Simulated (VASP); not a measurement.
Here is a VASP 6.6.1 calculation.

Contents of INCAR:

```
ALGO     = Fast           # electronic algorithm
EDIFF    = 1E-6           # SCF threshold, eV
ENCUT    = 520            # plane-wave cutoff, eV
GGA      = PS             # functional
ISIF     = 2              # what is computed and relaxed
ISMEAR   = 0              # smearing method
KPAR     = 4            
LASPH    = T              # aspherical terms in the spheres
LCHARG   = F              # write CHGCAR
LREAL    = F              # projectors in reciprocal space
LWAVE    = F              # write WAVECAR
NBANDS   = 29             # bands
NELM     = 80             # most SCF steps
PREC     = Accurate       # precision mode
SIGMA    = 0.03           # smearing width, eV
```

The input KPOINTS:

```
k-points
0
Gamma
  8 8 4
```

POSCAR

```
CaSb2                                   
1.0
    4.6033761387      0.0000000000     -0.0899038577
    0.0000000000      4.2346310953      0.0000000000
   -2.1525290469      0.0000000000      8.4104910487
  Ca              Sb            
     2     4
Direct
     0.3947843501019228    0.2500000000000000    0.2942211803594275
     0.6052156498980773    0.7500000000000000    0.7057788196405725
     0.7539670718514101    0.2500000000000000    0.0128094489449129
     0.2460329281485899    0.7500000000000000    0.9871905510550870
     0.0646284042649289    0.2500000000000000    0.6247570270478358
     0.9353715957350711    0.7500000000000000    0.3752429729521713
```

The input KPOINTS_OPT:

```
explicit points
298
Reciprocal
 0.0000000000  0.0000000000  0.0000000000 1
 0.0000000000  0.0000000000  0.0263157895 1
 0.0000000000  0.0000000000  0.0526315789 1
 0.0000000000  0.0000000000  0.0789473684 1
 0.0000000000  0.0000000000  0.1052631579 1
 0.0000000000  0.0000000000  0.1315789474 1
[... 290 lines left out ...]
-0.4648051300  0.0000000000  0.7496752000 1
-0.4648051300  0.0000000000  0.6519777500 1
```

Potentials or basis: VASP PAW PBE potentials, release 64 (Ca_sv, Sb).

Command:

```sh
$ cat potpaw_PBE.64/Ca_sv/POTCAR potpaw_PBE.64/Sb/POTCAR > POTCAR
$ mpirun -np 4 vasp_std > vasp.out
```

(1) Estimate the pressure.

(2) Estimate the largest force.

## Answers

(1) 0.0 GPa.

(2) 0.007 eV/Å.

Caveat: the PAW data sets were made with another functional, which shifts forces and pressure a little.

Run time: the PBEsol band structure behind this (6 atoms in its input) took 4.3 min (wall time) on 4 MPI ranks of AMD EPYC 9R14 (Zen 4). The host was shared, so the time is rough.
